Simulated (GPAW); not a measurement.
Runs of GPAW 26.7.0 on Ag. The structure is cubic, space group Im-3m (No. 229). Conventional cell: a = 3.311 Å, b = 3.311 Å, c = 3.311 Å, α = 90.00°, β = 90.00°, γ = 90.00°. Ag (site symmetry m-3m) has 8 Ag at 2.87 Å as nearest neighbours. This isn't the form of Ag at room conditions, which is fcc.

```tsv
task	level	potentials or basis	spin	cell	optimizer	fmax	max steps	convergence	band path	gap on the mesh (eV)	pressure (GPa)	relaxed volume (Å³/atom)
relaxation of cell and atoms	PBEsol+D3(BJ)+ATM	PAW data sets generated in the run's folder for this functional, pw	off	relaxed	BFGS	0.02 eV/Å	60	density=1e-05 forces=0.0001	-	none	-0.2	(b)
relaxation of cell and atoms	PBEsol+D4	PAW data sets generated in the run's folder for this functional, pw	off	relaxed	BFGS	0.02 eV/Å	60	density=1e-05 forces=0.0001	-	none	-0.1	16.39
single point	PBEsol	PAW data sets generated in the run's folder for this functional, pw	off	as given	-	-	-	-	-	none	-7.3	-
band structure	PBEsol	PAW data sets generated in the run's folder for this functional, pw	off	as given	-	-	-	-	GHNGPH,PN	-	-7.3	-
band structure	PBEsol	PAW data sets generated in the run's folder for this functional, pw	SOC, no magnetisation	as given	-	-	-	-	GHNGPH,PN	-	-7.3	-
single point	PBEsol	PAW data sets generated in the run's folder for this functional, pw	off	cell strained at random at fixed volume	-	-	-	-	-	none	-7.2	-
relaxation of cell and atoms	PBEsol+D3	PAW data sets generated in the run's folder for this functional, pw	off	relaxed	BFGS	0.02 eV/Å	60	density=1e-05 forces=0.0001	-	none	-0.2	16.32
relaxation of cell and atoms	PBEsol+D3(BJ)	PAW data sets generated in the run's folder for this functional, pw	off	relaxed	BFGS	0.02 eV/Å	60	density=1e-05 forces=0.0001	-	none	0.0	16.05
band structure	LDA	the program's PAW data sets (release 1.2.1) made for this functional, pw	off	as given	-	-	-	-	GHNGPH,PN	-	-11.5	-
relaxation of cell and atoms	PBEsol	PAW data sets generated in the run's folder for this functional, pw	off	relaxed	BFGS	0.02 eV/Å	60	density=1e-05 forces=0.0001	-	none	-0.1	(a)
```

Alike in all rows: k mesh 11 × 11 × 11; cutoff (eV) 600; smearing fermi-dirac 0.05 eV.

Problem. Estimate the missing entries.

Solution. (a) 16.80; (b) 16.24.

Caveats: the real-space grid changes only in steps as the cell moves (some runs); pairwise dispersion overbinds metals, which lowers pressure and volume (some runs); spin-orbit coupling was added after a scalar SCF, so levels and gaps hold it while energy, forces, pressure and moments don't (some runs); this program's spin-orbit splittings come out too wide for heavy elements (some runs).

A k mesh can miss the band edges, and rows without SOC leave out spin-orbit coupling on Ag.

A gap of «none» marks a metal or a gap under the smearing width.

Cost: 10 timed runs behind this needed 14 s to 2.1 min of wall time each (median 34 s), on one thread of Arm Neoverse V2. Of these: PBEsol band structure (2 runs), 24 to 25 s each; LDA band structure, 25 s; PBEsol+D3 cell relaxation, 34 s; PBEsol cell relaxation, 37 s; PBEsol+D3(BJ) cell relaxation, 39 s; PBEsol single point (2 runs), 14 s to 2.1 min each. The times give a sense of scale, and aren't a controlled comparison. The hosts were shared with other jobs.
